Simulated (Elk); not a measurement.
# KCl (Sylvite) in Elk: the effect of functional

The system is KCl (Sylvite).

```
CELL_PARAMETERS angstrom
0.00000 3.14647 3.14647
3.14647 0.00000 3.14647
3.14647 3.14647 0.00000
ATOMIC_POSITIONS crystal
K 0.00000 0.00000 0.00000
Cl 0.50000 0.50000 0.50000
```

Alike in all runs:

| Property | Result |
| --- | --- |
| Program | Elk 11.2.3 (patched build) |
| Task | band structure |
| Potentials or basis | APW+lo |
| rgkmax | 8 |
| k mesh | 7 × 7 × 7 |
| Occupations | fermi-dirac, width 0.05 eV |
| Spin | no spin polarisation |

```tsv
functional	gap on the mesh (eV)
PBE	5.21
LDA	4.75
PBEsol	?
TB-mBJ	8.32
```

**Question.** What does the run with functional PBEsol give?

**Answer.** gap on the mesh 5.05 eV.

Caveats: this is a model potential without an energy functional, so only levels have meaning (some runs).

Timing: 4 timed runs behind this (inputs of 2 atoms) took 10 to 34 s of wall time each, on 2 threads of Arm Neoverse V2. The hosts were shared, so the times are rough.
